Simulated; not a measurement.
The system is PtSe2 (Sudovikovite).

```
CELL_PARAMETERS angstrom
3.72400 0.00000 0.00000
-1.86200 3.22508 0.00000
0.00000 0.00000 5.06200
ATOMIC_POSITIONS crystal
Pt 0.00000 0.00000 0.00000
Se 0.66667 0.33333 0.75000
Se 0.33333 0.66667 0.25000
```

| Item | Value |
| --- | --- |
| Program | unnamed code |
| Task | relaxation of cell and atoms |
| Functional | PBE |
| Potentials or basis | built-in PAW |
| Cutoff | 420 eV (not typed: the program's choice for these potentials) |
| k mesh | 8 × 8 × 5 |
| Occupations | fermi-dirac, width 0.05 eV |
| Spin | no spin polarisation |

At the start: volume 20.27 Å³/atom.

Question: Where does the relaxation end?

Answer: It ends after 20 steps and the volume is 26.62 Å³/atom (+31.4 %); space group P-3m1 (No. 164, to 0.05 Å).

The path:
```csv
step,energy change (eV),largest force (eV/Å),volume (Å³)
1,0.0000,0.5919,60.80
2,-0.0561,0.2009,68.25
3,-0.0855,0.0907,66.42
4,-0.0908,0.0169,66.89
5,-0.0957,0.0965,68.46
6,-0.0981,0.0818,70.09
7,-0.0990,0.0056,70.46
8,-0.1049,0.0078,70.46
9,-0.1073,0.0076,71.53
10,-0.1112,0.0406,74.31
11,-0.1119,0.0209,75.14
12,-0.1117,0.0302,77.31
13,-0.1120,0.0006,76.91
14,-0.1121,0.0007,76.71
15,-0.1138,0.0000,76.71
16,-0.1140,0.0009,77.52
17,-0.1140,0.0125,79.34
18,-0.1140,0.0000,79.70
19,-0.1140,0.0002,79.86
20,-0.1144,0.0001,79.86
```

Final structure:
```
Pt Se
1.0
     3.75122    0.00000    0.00000
    -1.87561    3.24865    0.00000
     0.00000    0.00000    6.55284
Pt Se
1 2
Cartesian
  0.0000 0.0000 0.0000
  1.8756 1.0829 5.2459
  0.0000 2.1658 1.3069
```

Caveat: the volume moved by over 15 %; the plane-wave basis is chosen anew once the cell has moved, so the energies of steps on either side of that aren't comparable; this functional lacks dispersion, which binds the layers, so the pressure and a relaxed spacing across them are unreliable, and here the layers came unbound; the volume moved by +31 % from the deposited cell, more than functionals usually miss.

Run time: a run of the PBE cell relaxation behind this (3 atoms in its input) took 50 s (wall time) on 2 threads of Intel Xeon Platinum 8259CL (Skylake/Cascade Lake), with a peak memory of 0.48 GiB. Command: `dft run input.yaml --threads 2 --pin off --max-ram 5632MiB --backend cpu --events-out ev --progress --plain --runs-dir out`. The host was shared, so the time is rough. The program was a development build.
